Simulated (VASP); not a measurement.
Crystal: AgBr.

```
Ag Br
1.0
     3.60407    0.00000    0.00000
     0.00000    3.60407    0.00000
     0.00000    0.00000    3.60407
Ag Br
1 1
Direct
  0.00000 0.00000 0.00000
  0.50000 0.50000 0.50000
```

Measurements of this composition are mostly on another form, of space group No. 225.

Base run:

- Program: VASP 6.6.1
- Functional: PBE
- Potentials or basis: VASP PAW PBE potentials, release 64 (Ag_GW, Br_GW)
- Cutoff: 450 eV
- k mesh: 5 × 5 × 5
- Occupations: gaussian, width 0.02 eV
- Spin: no spin polarisation

Its results: band gap on the k mesh 0.18 eV, indirect (least direct gap 1.37 eV); pressure -0.3 GPa.

Problem. After a change of settings the same cell gave: band gap on the k mesh 0.33 eV, indirect (least direct gap 1.32 eV); pressure 0.4 GPa. Which change was it?
A. cutoff from 450 eV to 500 eV; k mesh from 5 × 5 × 5 to 4 × 4 × 4; further incar settings from ALGO = Fast; EDIFF = 1e-07; NBANDS = 16 to ALGO = Normal; EDIFF = 1e-07
B. cutoff from 450 eV to 500 eV; k mesh from 5 × 5 × 5 to 4 × 4 × 4; further incar settings from ALGO = Fast; EDIFF = 1e-07; NBANDS = 16 to ALGO = Normal; EDIFF = 1e-06; NBANDS = 16
C. k mesh from 5 × 5 × 5 to 3 × 3 × 3; further incar settings from ALGO = Fast; EDIFF = 1e-07; NBANDS = 16 to ALGO = Normal; EDIFF = 1e-06
D. k mesh from 5 × 5 × 5 to 4 × 4 × 4; further incar settings from ALGO = Fast; EDIFF = 1e-07; NBANDS = 16 to ALGO = Fast; EDIFF = 1e-06; NBANDS = 16

Solution. C.

Caveats: some runs use coarse meshes; an odd mesh through Γ misses points on the zone boundary, where band edges often lie.

Run times: 7 timed runs behind this (PBE single point; inputs of 2 atoms) took 7.4 to 19 s of wall time each (median 10 s), on one MPI rank of various AMD EPYC and Intel Xeon processors. Launch command: `mpirun -np 1 vasp_std > vasp.out`. The hosts were shared with other jobs.
